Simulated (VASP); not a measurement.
# BP: self-consistent run

BP, Imm2 (no. 44), 2 atoms in the cell. PBE0; PAW potentials P, B (PBE set).

What the run is for: stress.

## Input

INCAR.step1:
```
SYSTEM = BP
  ISMEAR = 0
  SIGMA = 0.03
  LWAVE = .TRUE.
  LCHARG = .FALSE.
  ISIF = 2
  PREC = SingleN
  LASPH = .TRUE.
  LREAL = .FALSE.
  ALGO = Normal
  EDIFF = 1E-5
  NELM = 120
  GGA_COMPAT = .FALSE.
  ENCUT = 370
  EFERMI = MIDGAP
  GGA = PE
  KPAR = 4
  NBANDS = 5
```

INCAR.step2, as INCAR.step1 but for:
```
- LWAVE = .TRUE.
- EDIFF = 1E-5
+ LHFCALC = .TRUE.
+ AEXX = 0.25
+ LWAVE = .FALSE.
+ EDIFF = 1E-4
+ PRECFOCK = Fast
+ ISTART = 1
```

KPOINTS:
```
Automatic mesh
0
Gamma
  6 6 6
  0 0 0
```

POSCAR:
```
BP
1.0
    0.0000000000      2.2690000000      2.3030350000
    2.2690000000      0.0000000000      2.3030350000
    2.2690000000      2.2690000000      0.0000000000
P B
1 1
Direct
    0.7500000000      0.7500000000      0.7500000000
    0.0110180700      0.0110180700     -0.0110180700
```

Commands (each step's output is kept before the next begins):
```
cat potpaw_PBE.64/P/POTCAR potpaw_PBE.64/B/POTCAR > POTCAR
cp INCAR.step1 INCAR
mpirun -np 4 vasp_std > vasp.out
cp INCAR.step2 INCAR
mpirun -np 4 vasp_std > vasp.out
```

## Result

- Pressure (GPa): -4.50
- Gap on the mesh (eV): 2.251
- Fermi level (eV): 8.096

Levels at the zone centre (eV from the valence top there):

| 1 | 2 | 3 |
|---|---|---|
| -0.590 | 0.000 | 4.208 |

The largest force is 1.013 eV/A.

VASP 6.6.1 took 11 s on 4 cores (Intel Xeon Platinum 8488C (Sapphire Rapids)), a shared host.
